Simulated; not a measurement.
**YPt₃: pressure against volume, fitted**

```xyz
4
Lattice="4.0761 0.0000 0.0000 0.0000 4.0761 0.0000 0.0000 0.0000 4.0761" Properties=species:S:1:pos:R:3 pbc="T T T"
Y     0.0000    0.0000    0.0000
Pt    0.0000    2.0381    2.0381
Pt    2.0381    0.0000    2.0381
Pt    2.0381    2.0381    0.0000
```

Atoms are numbered in the order listed.

The cell is COD entry 1538851, as deposited and not checked against the literature; nothing was relaxed.

Spin polarisation is left out, and whether a magnetic state lies lower isn't shown here.

Spin–orbit coupling is left out, though it moves levels of the heavy atoms by tenths of an eV or more.

Method: DFT, PBEsol, all-electron LAPW, scalar-relativistic.

The runs use a Γ-centred 8×8×8 k mesh, Fermi–Dirac smearing of 0.08 eV, basis error target 0.5 meV/atom, no spin polarisation.

The cell is scaled evenly. Fractional coordinates are held (clamped ions).

```tsv
V (Å³/atom)	P (GPa)
16.253	6.73
16.592	2.25
16.761	0.21
16.931	-1.71
17.100	-3.52
17.269	-5.23
17.608	-8.34
17.947	-11.09
```

Q: Fit a third-order Birch–Murnaghan curve to the pressures.

A: P = (3B0/2)(y^(7/2) − y^(5/2))[1 + (3/4)(B0′ − 4)(y − 1)] with y = (V0/V)^(2/3) fits within 0.01 GPa for V0 = 16.779 Å³/atom, B0 = 195.1 GPa and B0′ = 5.01.

Q: Predict the pressure at the withheld volume, 15.915 Å³/atom.

A: There y = 1.0359, so the fit gives 11.79 GPa; the run gave 11.78 GPa.

Time and hardware: 9 timed runs behind this (inputs of 4 atoms) took 55 s to 3.3 min of wall time each (median 2.3 min), on one thread of Arm Neoverse V1 or Intel Xeon 6975P-C (Granite Rapids). Launch command: `dft run input.yaml --threads 1 --pin off --max-ram 4096MiB --backend cpu --events-out ev --progress --plain --runs-dir out`. The hosts were shared, so the times are rough. The program was a development build.
